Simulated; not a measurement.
Barrier of one jump, Cu in Si

Level of theory: DFT PBE, scalar-relativistic, plane waves, PAW. Run with 420 eV cutoff, 2×2×2 k-mesh, shifted by half a step, Gaussian smearing of 0.02 eV, no spin polarisation.

In a supercell of 32 host sites with charge +1, interstitial Cu hops to an equivalent place, moving 2.35 Å between the relaxed ends. Climbing-image nudged elastic band at fixed cell with images 0 (start) to 6 (end), the path measured over all atoms, converged to 0.05 eV/Å; the order of the saddle wasn't checked, and the small cell leaves errors of about a tenth of an eV.

Command:

```bash
dft run input.yaml --threads 4 --pin off --max-ram 8192MiB --backend cpu --events-out ev --progress --plain --runs-dir out
```

Input:

```yaml
crystal:
  lattice:
    - [-5.4700936587, 5.4700936587, -5.4700936587]
    - [5.4700936587, 5.4700936587, 5.4700936587]
    - [5.4700936587, -5.4700936587, -5.4700936587]
  atoms:
    - { symbol: Si, position: [0.2497880075, 0.2497325271, 0.7498773481] }
    - { symbol: Si, position: [7.4611e-06, 0.5000268475, 0.7555574127] }
    - { symbol: Si, position: [0.4999513189, 0.2500499175, 0.5000128309] }
    - { symbol: Si, position: [0.7498154265, 0.7498070898, 0.7499153779] }
    - { symbol: Si, position: [0.2514179997, 0.5000116438, 0.5013580093] }
    - { symbol: Si, position: [0.4944043955, -0.0055755355, 0.7441074376] }
    - { symbol: Si, position: [2.8194e-06, 0.7512823287, 0.5012422317] }
    - { symbol: Si, position: [0.7484154603, 0.2484247399, 0.2499038437] }
    - { symbol: Si, position: [0.5057687249, 0.5000288319, 0.2497273301] }
    - { symbol: Si, position: [0.7501189148, -9.51997e-05, 0.5000306586] }
    - { symbol: Si, position: [6.57897e-05, 0.2487999284, -0.0011717189] }
    - { symbol: Si, position: [0.2512640395, 0.751329865, 0.2501101685] }
    - { symbol: Si, position: [9.0084e-06, 0.0059227131, 0.2497406209] }
    - { symbol: Si, position: [0.7487927059, 0.50013166, -0.0011324748] }
    - { symbol: Si, position: [0.4999463187, 0.7499883562, -4.0584e-06] }
    - { symbol: Si, position: [0.2500207401, -7.15703e-05, 1.53138e-05] }
    - { symbol: Si, position: [0.2506223683, 0.250020904, 0.5006951719] }
    - { symbol: Si, position: [-0.0001172132, 0.4997857057, 0.5068370292] }
    - { symbol: Si, position: [0.4992630473, 0.2493676709, 0.2500030879] }
    - { symbol: Si, position: [0.7500417235, 0.7505290664, 0.5006620228] }
    - { symbol: Si, position: [0.2574482924, 0.5000760159, 0.250219266] }
    - { symbol: Si, position: [0.5007247123, 0.0006687775, 0.4997504593] }
    - { symbol: Si, position: [3.1912e-05, 0.7575855021, 0.2501588515] }
    - { symbol: Si, position: [0.7427301053, 0.2427750291, -0.0070221505] }
    - { symbol: Si, position: [0.4992595344, 0.4998603819, -0.0010426166] }
    - { symbol: Si, position: [0.7493086693, -0.0007424402, 0.2499969121] }
    - { symbol: Si, position: [-4.924e-05, 0.2493532813, 0.7494339264] }
    - { symbol: Si, position: [0.2506261503, 0.750598393, 0.0001115157] }
    - { symbol: Si, position: [-8.37304e-05, -0.0006690807, -0.0010291292] }
    - { symbol: Si, position: [0.7493342915, 0.4999233652, 0.7494382748] }
    - { symbol: Si, position: [0.5005819887, 0.7500714182, 0.7506674448] }
    - { symbol: Si, position: [0.2499971806, 0.0004740624, 0.7506134367] }
    - { symbol: Cu, position: [9.74282e-05, 0.5002079906, 0.2490667179] }
total_charge: 1
basis:
  ecutwfc: 420
  xc_grid: 2
kpoints:
  mp_grid: { grid: [2, 2, 2], shift: [0.5, 0.5, 0.5] }
hamiltonian:
  xc: pbe
scf:
  occupations: { method: gaussian, width: 0.02 }
output:
  forces: true
neb:
  images: 5
  f_tol: 0.05
  max_iterations: 70
  order_check: false
  final_atoms:
    - { symbol: Si, position: [0.249979096, 0.2493776317, 0.7493048281] }
    - { symbol: Si, position: [0.0002142943, 0.5001172132, 0.7431629708] }
    - { symbol: Si, position: [0.4995259376, 0.2500028194, 0.4993865633] }
    - { symbol: Si, position: [0.7494709336, 0.7499582765, 0.7493379772] }
    - { symbol: Si, position: [0.2506467187, 0.50004924, 0.5005660736] }
    - { symbol: Si, position: [0.4993312225, -0.0007247123, 0.7502495407] }
    - { symbol: Si, position: [7.66348e-05, 0.7506657085, 0.5005617252] }
    - { symbol: Si, position: [0.749401607, 0.2493738497, 0.2498884843] }
    - { symbol: Si, position: [0.5006690807, 0.5000837304, 0.2510291292] }
    - { symbol: Si, position: [0.7499285818, -0.0005819887, 0.4993325552] }
    - { symbol: Si, position: [-7.60159e-05, 0.2425517076, -0.000219266] }
    - { symbol: Si, position: [0.2572249709, 0.7572698947, 0.2570221505] }
    - { symbol: Si, position: [0.0001396181, 0.0007404656, 0.2510426166] }
    - { symbol: Si, position: [0.7424144979, 0.499968088, -0.0001588515] }
    - { symbol: Si, position: [0.5007424402, 0.7506913307, 3.0879e-06] }
    - { symbol: Si, position: [0.2506323291, 0.0007369527, -3.0879e-06] }
    - { symbol: Si, position: [0.2502674729, 0.2502119925, 0.5001226519] }
    - { symbol: Si, position: [-2.68475e-05, 0.4999925389, 0.4944425873] }
    - { symbol: Si, position: [0.5000715703, 0.2499792599, 0.2499846862] }
    - { symbol: Si, position: [0.7501929102, 0.7501845735, 0.5000846221] }
    - { symbol: Si, position: [0.2512000716, 0.4999342103, 0.2511717189] }
    - { symbol: Si, position: [0.5055755355, 0.0055956045, 0.5058925624] }
    - { symbol: Si, position: [-0.00013166, 0.7512072941, 0.2511324748] }
    - { symbol: Si, position: [0.748670135, 0.2487359605, -0.0001101685] }
    - { symbol: Si, position: [0.4940772869, 0.4999909916, 0.0002593791] }
    - { symbol: Si, position: [0.7500116438, 5.36813e-05, 0.2500040584] }
    - { symbol: Si, position: [-1.16438e-05, 0.2485820003, 0.7486419907] }
    - { symbol: Si, position: [0.2515752601, 0.7515845397, 9.61563e-05] }
    - { symbol: Si, position: [-2.88319e-05, -0.0057687249, 0.0002726699] }
    - { symbol: Si, position: [0.7487176713, 0.4999971806, 0.7487577683] }
    - { symbol: Si, position: [0.5000951997, 0.7498810852, 0.7499693414] }
    - { symbol: Si, position: [0.2499500825, 4.86811e-05, 0.7499871691] }
    - { symbol: Cu, position: [-0.0002079906, 0.4999025718, 0.0009332821] }
```

Course of the band:

| iteration | largest band force (eV/Å) | climbing image | energies over image 0 (eV) |
| --- | --- | --- | --- |
| 1 | 1.041 | none | 0.000 0.102 0.241 0.313 0.241 0.102 0.000 |
| 2 | 0.401 | 3 | 0.000 0.056 0.119 0.148 0.119 0.056 0.000 |
| 3 | 0.035 | 3 | 0.000 0.047 0.098 0.119 0.098 0.047 0.000 |

Final band:

```csv
image,path (Å),E − E(0) (eV),Cu x (Å),Cu y (Å),Cu z (Å),force on Cu (eV/Å)
0,0.00,0.000,4.098,1.374,1.373,0.01
1,0.40,0.047,3.875,1.595,1.595,0.15
2,0.80,0.098,3.646,1.824,1.824,0.09
3,1.20,0.119,3.419,2.051,2.051,0.00
4,1.60,0.098,3.192,2.278,2.279,0.09
5,2.00,0.047,2.963,2.507,2.508,0.15
6,2.40,0.000,2.741,2.728,2.731,0.01
```

Barrier 0.12 eV. Time: 4.3 min on 4 threads of Arm Neoverse V2 (shared host), peak memory 3 GiB.